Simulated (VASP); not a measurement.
# TaC (Fm-3m) in VASP: settings compared

One crystal, TaC, is run at these levels: PBE, LDA; tasks: phonons, elastic constants, optical spectrum.

Program: VASP 6.6.1. These are calculated values, not measurements. Logs are shortened: lines on timing, memory, paths and dates and some standing lists are left out, and cuts for length are marked.

**1. Starting point**

Symmetry: Fm-3m, No. 225, cubic system. The conventional cell has a = 4.446 Å, b = 4.446 Å, c = 4.446 Å, α = 90.00°, β = 90.00°, γ = 90.00°. Around Ta (site symmetry m-3m) lie 6 C at 2.22 Å. Around C (site symmetry m-3m) lie 6 Ta at 2.22 Å.

**2. Phonons, PBE**

POSCAR

```
TaC
1.0
    0.0000000000      2.2230000000      2.2230000000
    2.2230000000      0.0000000000      2.2230000000
    2.2230000000      2.2230000000      0.0000000000
Ta C
1 1
Direct
    0.0000000000      0.0000000000      0.0000000000
    0.5000000000      0.5000000000      0.5000000000
```

INCAR.step1

```
PREC = Accurate
ENCUT = 600
EDIFF = 1E-8
ISMEAR = 0
SIGMA = 0.02
LREAL = F
LASPH = T
NELM = 80
ALGO = Normal
ISIF = 3
LWAVE = F
LCHARG = F
GGA = PE
IBRION = 2
NSW = 40
EDIFFG = -0.002
```

INCAR.step2

```
PREC = Accurate
ENCUT = 600
EDIFF = 1E-8
ISMEAR = 0
SIGMA = 0.02
LREAL = F
LASPH = T
NELM = 80
ALGO = Normal
ISIF = 2
LWAVE = F
LCHARG = F
GGA = PE
IBRION = 8
NSW = 1
```

KPOINTS

```
regular mesh
0
Gamma
  7 7 7
```

Potentials or basis: VASP PAW PBE potentials, release 64 (Ta_pv, C).

Launch:

```sh
cat potpaw_PBE.64/Ta_pv/POTCAR potpaw_PBE.64/C/POTCAR > POTCAR
cp INCAR.step1 INCAR
mpirun -np 1 vasp_std > vasp.out
cp CONTCAR POSCAR
cp INCAR.step2 INCAR
mpirun -np 1 vasp_std > vasp.out
```

OUTCAR:

```text
PREC = Accurate
   ENCUT = 600
   EDIFF = 1E-8
   ISMEAR = 0
   LREAL = F
   LASPH = T
   NELM = 80
   ISIF = 2
   GGA = PE
   IBRION = 8
   NSW = 1

 ion  position               nearest neighbor table
   1  0.000  0.000  0.000-   2 2.24   2 2.24   2 2.24   2 2.24   2 2.24   2 2.24
   2  0.500  0.500  0.500-   1 2.24   1 2.24   1 2.24   1 2.24   1 2.24   1 2.24

  LATTYP: Found a face centered cubic cell.
 ALAT       =     4.4777736104

  Lattice vectors:

 A1 = (   0.0000000000,   2.2388868052,   2.2388868052)
 A2 = (   2.2388868052,   0.0000000000,   2.2388868052)
 A3 = (   2.2388868052,   2.2388868052,   0.0000000000)

Analysis of symmetry for initial positions (statically):
=====================================================================
 Subroutine PRICEL returns:
 Original cell was already a primitive cell.

 Routine SETGRP: Setting up the symmetry group for a
 face centered cubic supercell.

 Subroutine GETGRP returns: Found 48 space group operations
 (whereof 48 operations were pure point group operations)
 out of a pool of 48 trial point group operations.

The static configuration has the point symmetry O_h .

Analysis of symmetry for dynamics (positions and initial velocities):
=====================================================================
 Subroutine PRICEL returns:
 Original cell was already a primitive cell.

 Routine SETGRP: Setting up the symmetry group for a
 face centered cubic supercell.

 Subroutine GETGRP returns: Found 48 space group operations
 (whereof 48 operations were pure point group operations)
 out of a pool of 48 trial point group operations.

The dynamic configuration has the point symmetry O_h .

 Subroutine INISYM returns: Found 48 space group operations
 (whereof 48 operations are pure point group operations),
 and found     1 'primitive' translations

----------------------------------------------------------------------------------------

                                     Primitive cell

  volume of cell :      22.4454

  direct lattice vectors                    reciprocal lattice vectors
     0.000000000  2.238886805  2.238886805    -0.223325270  0.223325270  0.223325270
     2.238886805  0.000000000  2.238886805     0.223325270 -0.223325270  0.223325270
     2.238886805  2.238886805  0.000000000     0.223325270  0.223325270 -0.223325270

  length of vectors
     3.166264085  3.166264085  3.166264085     0.386810714  0.386810714  0.386810714

  position of ions in fractional coordinates (direct lattice)
     0.000000000  0.000000000  0.000000000
     0.500000000  0.500000000  0.500000000

  ion indices of the primitive-cell ions
   primitive index   ion index
                 1           1
                 2           2

----------------------------------------------------------------------------------------

 KPOINTS: regular mesh

Automatic generation of k-mesh.
 Grid dimensions read from file:
 generate k-points for:    7    7    7

 Generating k-lattice:

  Cartesian coordinates                     Fractional coordinates (reciprocal lattice)
    -0.031903610  0.031903610  0.031903610     0.142857143  0.000000000  0.000000000
     0.031903610 -0.031903610  0.031903610     0.000000000  0.142857143  0.000000000
     0.031903610  0.031903610 -0.031903610     0.000000000  0.000000000  0.142857143

  Length of vectors
     0.055258673  0.055258673  0.055258673

  Shift w.r.t. Gamma in fractional coordinates (k-lattice)
     0.000000000  0.000000000  0.000000000

 Subroutine IBZKPT returns following result:
 ===========================================

 Found     20 irreducible k-points:

 Following reciprocal coordinates:
            Coordinates               Weight
  0.000000  0.000000  0.000000      1.000000
  0.142857  0.000000  0.000000      8.000000
  0.285714  0.000000  0.000000      8.000000
  0.428571  0.000000  0.000000      8.000000
  0.142857  0.142857  0.000000      6.000000
  0.285714  0.142857  0.000000     24.000000
[... 12 lines left out ...]
 -0.428571  0.428571  0.142857     24.000000
 -0.285714  0.428571  0.142857     24.000000
   k-points           NKPTS =     20   k-points in BZ     NKDIM =     20   number of bands    NBANDS=     11
   number of dos      NEDOS =    301   number of ions     NIONS =      2
[... 17 lines left out ...]
   LREAL  =      F    real-space projection
   EDIFFG = 0.1E-06   stopping-criterion for IOM
   NSW    =      1    number of steps for IOM
   IBRION =      8    ionic relax: 0-MD 1-quasi-New 2-CG
   NFREE  =      0    steps in history (QN), initial steepest desc. (CG)
   ISIF   =      2    stress and relaxation
   ISYM   =      2    0-nonsym 1-usesym 2-fastsym
   POTIM  = 0.5000    time-step for ionic-motion
   TEBEG  =    0.0;   TEEND  =   0.0 temperature during run
   PSTRESS=    0.0 pullay stress
   NELECT =      15.0000    total number of electrons
   NUPDOWN=      -1.0000    fix difference up-down
   EMIN   =  10.00;   EMAX   =-10.00  energy-range for DOS
   EFERMI =   0.00;   METHOD = LEGACY
   ISMEAR =     0;   SIGMA  =   0.02  broadening in eV -4-tet -1-fermi 0-gaus
   EFERMI_NEDOS =   21; number of points for ismear=-14 and -15
   IALGO  =     38    algorithm
   IMIX   =      4    mixing-type and parameters
     AMIX     =   0.40;   BMIX     =  1.00
     AMIX_MAG =   1.60;   BMIX_MAG =  1.00
  volume/ion in A,a.u.               =      11.22        75.73
  Fermi-wavevector in a.u.,A,eV,Ry     =   1.431297  2.704759 27.873049  2.048611
  Thomas-Fermi vector in A             =   2.551049
   LORBIT       =      0    0 simple, 1 ext, 2 COOP (PROOUT), +10 PAW based schemes
   GGA     = PE    functional components
   LHFCALC =     F    Hartree Fock is set to
   AEXX    =    0.0000 exact exchange contribution
   IVDW    =     0    specifies the selected vdW correction
   LEPSILON=     F    determine dielectric tensor
   LRPA    =     F    only Hartree local field effects (RPA)
 non-spin polarized calculation
 Gauss-broadening in eV      SIGMA  =   0.02
  energy-cutoff  :      600.00
  volume of cell :       22.45
 maximum number of plane-waves:       760
 NGX is ok and might be reduce to    28
   NGX = 13   NGY = 13   NGZ = 13

--------------------------------------- Ionic step        1  -------------------------------------------

 number of electron      15.0000001 magnetization

 Free energy of the ion-electron system (eV)
  ---------------------------------------------------
  ext. energy  EPLUGINS =         0.00000000
  ---------------------------------------------------
  free energy    TOTEN  =       -22.20612619 eV

  energy without entropy =      -22.20536372  energy(sigma->0) =      -22.20574495

 E-fermi :   8.1835     XC(G=0): -13.1226

 val. band max:        8.1797812337   @ k =  -0.4286   0.2857   0.0000
 cond. band min:       8.4764992308   @ k =   0.4286   0.1429   0.0000
 fundamental gap:      0.2967179971
 Fermi energy:         8.1835168361

 k-point     1 :       0.0000    0.0000    0.0000
  band No.  band energies     occupation
      1     -26.8768      2.00000
      2     -26.8768      2.00000
      3     -26.8768      2.00000
      4      -6.4660      2.00000
      5       6.9342      2.00000
      6       6.9342      2.00000
      7       6.9342      2.00000
      8       7.7788      2.00000
      9       7.7788      2.00000
     10       7.7788      2.00000
     11       8.8776      0.00000
[... 254 lines left out ...]
  band No.  band energies     occupation
      1     -27.3206      2.00000
      2     -27.2901      2.00000
      3     -27.0822      2.00000
      4      -3.4336      2.00000
      5       2.3562      2.00000
      6       3.3077      2.00000
      7       3.7567      2.00000
      8       9.0057      0.00000
      9      10.4100      0.00000
     10      12.2229      0.00000
     11      13.6836      0.00000

------------------------ aborting loop because EDIFF is reached ----------------------------------------

  FORCE on cell =-STRESS in cart. coord.  units (eV):
  Direction    XX          YY          ZZ          XY          YZ          ZX
  --------------------------------------------------------------------------------------
  -------------------------------------------------------------------------------------
  Total        0.0020973      0.0020973      0.0020973      0.0000000      0.0000000      0.0000000
  in kB        0.1497089      0.1497089      0.1497089      0.0000000      0.0000000      0.0000000
  external PRESSURE =       0.1497089 kB  Pullay stress =       0.0000000 kB

 VOLUME and BASIS-vectors are now :
 -----------------------------------------------------------------------------
  energy-cutoff  :      600.00
  volume of cell :       22.45
      direct lattice vectors                 reciprocal lattice vectors
     0.000000000  2.238886805  2.238886805    -0.223325270  0.223325270  0.223325270
     2.238886805  0.000000000  2.238886805     0.223325270 -0.223325270  0.223325270
     2.238886805  2.238886805  0.000000000     0.223325270  0.223325270 -0.223325270

 POSITION                                       TOTAL-FORCE (eV/Angst)
 -----------------------------------------------------------------------------------
      0.00000      0.00000      0.00000        -0.000000      0.000000     -0.000000
      2.23889      2.23889      2.23889         0.000000     -0.000000      0.000000
 -----------------------------------------------------------------------------------
    total drift:                                0.000000      0.000000      0.000000

  FREE ENERGIE OF THE ION-ELECTRON SYSTEM (eV)
  ---------------------------------------------------
  free  energy   TOTEN  =       -22.2061261857 eV

  energy  without entropy=      -22.2053637187  energy(sigma->0) =      -22.20574495

[... ionic steps 2 to 3 ...]

--------------------------------------- Ionic step        4  -------------------------------------------

------------------------ aborting loop because EDIFF is reached ----------------------------------------

[... ionic steps 5 to 6 ...]

--------------------------------------- Ionic step        7  -------------------------------------------

 Free energy of the ion-electron system (eV)
  ---------------------------------------------------
  ---------------------------------------------------
  free energy    TOTEN  =        -0.12162233 eV

  energy without entropy =       -0.12162233

------------------------ aborting loop because EDIFF is reached ----------------------------------------

 INTERNAL STRAIN TENSOR  FOR ION    2  DIRECTION 1   (eV/Angst):
 -----------------------------------------------------------------------------
    -0.00275 -0.00000  0.00000
    -0.00000  0.00216 -0.00000
     0.00000 -0.00000  0.00216

 INTERNAL STRAIN TENSOR FOR ION    2 for displacements in x,y,z  (eV/Angst):
          X           Y           Z          XY          YZ          ZX
  --------------------------------------------------------------------------------
  x     0.00000     0.00000     0.00000     0.00000     0.00000     0.00000
  y     0.00000     0.00000     0.00000     0.00000     0.00000     0.00000
  z     0.00000     0.00000     0.00000     0.00000     0.00000     0.00000

 SECOND DERIVATIVES (NOT SYMMETRIZED)
 ------------------------------------
               1X          1Y          1Z          2X          2Y          2Z
  1X   -12.068972    0.000000    0.000000   12.068972    0.000000    0.000000
  1Y     0.000000  -12.068972    0.000000    0.000000   12.068972    0.000000
  1Z     0.000000    0.000000  -12.068972    0.000000    0.000000   12.068972
  2X    12.069703    0.000000    0.000000  -12.069703    0.000000    0.000000
  2Y     0.000000   12.069703    0.000000    0.000000  -12.069703    0.000000
  2Z     0.000000    0.000000   12.069703    0.000000    0.000000  -12.069703

 Eigenvectors and eigenvalues of the dynamical matrix
 ----------------------------------------------------

   1 f  =   16.183194 THz   101.682008 2PiTHz  539.813254 cm-1    66.928283 meV
             X         Y         Z           dx          dy          dz
      0.000000  0.000000  0.000000     0.000000    0.249485    0.000000
      2.238887  2.238887  2.238887     0.000000   -0.968379    0.000000
[... 21 lines left out ...]
   6 f/i=    0.000118 THz     0.000744 2PiTHz    0.003951 cm-1     0.000490 meV
             X         Y         Z           dx          dy          dz
      0.000000  0.000000  0.000000     0.000000    0.000000    0.968379
      2.238887  2.238887  2.238887     0.000000    0.000000    0.249485

--------------------------------------------------------------------------------------------------------

 ELASTIC MODULI CONTR FROM IONIC RELAXATION (kBar)
 Direction    XX          YY          ZZ          XY          YZ          ZX
 --------------------------------------------------------------------------------
 XX           0.0000      0.0000      0.0000      0.0000      0.0000      0.0000
 YY           0.0000      0.0000      0.0000      0.0000      0.0000      0.0000
 ZZ           0.0000      0.0000      0.0000      0.0000      0.0000      0.0000
 XY           0.0000      0.0000      0.0000      0.0000      0.0000      0.0000
 YZ           0.0000      0.0000      0.0000      0.0000      0.0000      0.0000
 ZX           0.0000      0.0000      0.0000      0.0000      0.0000      0.0000
 --------------------------------------------------------------------------------
```

It took 78 s on 1 thread of Intel Xeon Platinum 8559C (Emerald Rapids), shared host; peak memory 0.2 GiB.

Results:

```yaml
Relaxed_volume: 11.22 Å³/atom
Relaxed_cell: a = 3.166 Å, b = 3.166 Å, c = 3.166 Å, α = 60.00°, β = 60.00°, γ = 60.00°
Space_group_after_relaxing_to_0.05_Å: Fm-3m (No. 225)
Highest_phonon_frequency_at_Γ_LO-TO_splitting_left_out: 540 cm⁻¹
```

Step by step:
```tsv
step	energy change (eV)	largest force (eV/Å)	pressure (GPa)	volume (Å³)
1	0.0000	0.0000	7.30	21.97
2	0.0445	0.0000	-14.64	23.60
3	-0.0106	0.0000	-0.12	22.46
4	-0.0106	0.0000	0.02	22.45
```

Final structure:
```yaml
crystal:
  lattice:
    - [0.00000, 2.23889, 2.23889]
    - [2.23889, 0.00000, 2.23889]
    - [2.23889, 2.23889, 0.00000]
  atoms:
    - { symbol: Ta, position: [0.00000, 0.00000, 0.00000] }
    - { symbol: C, position: [0.50000, 0.50000, 0.50000] }
```

Phonon frequencies in cm⁻¹ (negative: imaginary):
| q point | frequencies |
| --- | --- |
| (0.000, 0.000, 0.000) | 0 0 0 540 540 540 |

Spin-orbit coupling is left out, which matters for the levels of Ta.

**3. Elastic constants, PBE**

POSCAR is that of step 2.

INCAR.step1

```
PREC     = Accurate       # precision mode
ENCUT    = 600            # plane-wave cutoff, eV
EDIFF    = 1E-8           # SCF threshold, eV
ISMEAR   = 0              # smearing method
SIGMA    = 0.02           # smearing width, eV
LREAL    = F              # projectors in reciprocal space
LASPH    = T              # aspherical terms in the spheres
NELM     = 80             # most SCF steps
ALGO     = Normal         # electronic algorithm
ISIF     = 3              # what is computed and relaxed
LWAVE    = F              # write WAVECAR
LCHARG   = F              # write CHGCAR
GGA      = PE             # functional
IBRION   = 2              # ionic algorithm
NSW      = 40             # ionic steps
EDIFFG   = -0.002         # ionic threshold
```

INCAR.step2

```
PREC     = Accurate       # precision mode
ENCUT    = 600            # plane-wave cutoff, eV
EDIFF    = 1E-8           # SCF threshold, eV
ISMEAR   = 0              # smearing method
SIGMA    = 0.02           # smearing width, eV
LREAL    = F              # projectors in reciprocal space
LASPH    = T              # aspherical terms in the spheres
NELM     = 80             # most SCF steps
ALGO     = Normal         # electronic algorithm
ISIF     = 3              # what is computed and relaxed
LWAVE    = F              # write WAVECAR
LCHARG   = F              # write CHGCAR
GGA      = PE             # functional
IBRION   = 6              # ionic algorithm
NFREE    = 2            
POTIM    = 0.015          # step
NSW      = 1              # ionic steps
```

KPOINTS

```
Automatic mesh
0
Gamma
  7 7 7
```

Potentials or basis: VASP PAW PBE potentials, release 64 (Ta_pv, C).

Launch:

```sh
cat potpaw_PBE.64/Ta_pv/POTCAR potpaw_PBE.64/C/POTCAR > POTCAR
cp INCAR.step1 INCAR
mpirun -np 1 vasp_std > vasp.out
cp CONTCAR POSCAR
cp INCAR.step2 INCAR
mpirun -np 1 vasp_std > vasp.out
```

It took 3 min on 1 thread of Intel Xeon Platinum 8559C (Emerald Rapids), shared host; peak memory 0.21 GiB.

Results (log left out):

* Relaxed volume: 11.22 Å³/atom
* Relaxed cell: a = 3.166 Å, b = 3.166 Å, c = 3.166 Å, α = 60.00°, β = 60.00°, γ = 60.00°
* Space group after relaxing (to 0.05 Å): Fm-3m (No. 225)
* Elastic constants C11, C12, C44: 719, 130, 131 GPa
* Voigt bulk modulus: 326 GPa
* Highest phonon frequency at Γ, LO-TO splitting left out: 541 cm⁻¹

The path:
```tsv
step	energy change (eV)	largest force (eV/Å)	pressure (GPa)	volume (Å³)
1	0.0000	0.0000	7.30	21.97
2	0.0445	0.0000	-14.64	23.60
3	-0.0106	0.0000	-0.12	22.46
4	-0.0106	0.0000	0.02	22.45
```

Final structure:
```
Ta C
1.0
     0.00000    2.23889    2.23889
     2.23889    0.00000    2.23889
     2.23889    2.23889    0.00000
Ta C
1 1
Direct
  0.00000 0.00000 0.00000
  0.50000 0.50000 0.50000
```

Phonon frequencies in cm⁻¹ (negative: imaginary):
```csv
q point,frequencies
"(0.000, 0.000, 0.000)",0 0 0 541 541 541
```

Elastic tensor in Voigt notation (GPa, in the Cartesian axes of the cell as first typed):
```
719 130 130   0   0   0
130 719 130   0   0   0
130 130 719   0   0   0
  0   0   0 131   0   0
  0   0   0   0 131   0
  0   0   0   0   0 131
```

Clamped-ion elastic tensor (GPa):
```
719 130 130   0   0   0
130 719 130   0   0   0
130 130 719   0   0   0
  0   0   0 131   0   0
  0   0   0   0 131   0
  0   0   0   0   0 131
```

The run has no spin-orbit coupling, so splittings on Ta are missing.

(Continued in part 2 of 2.)
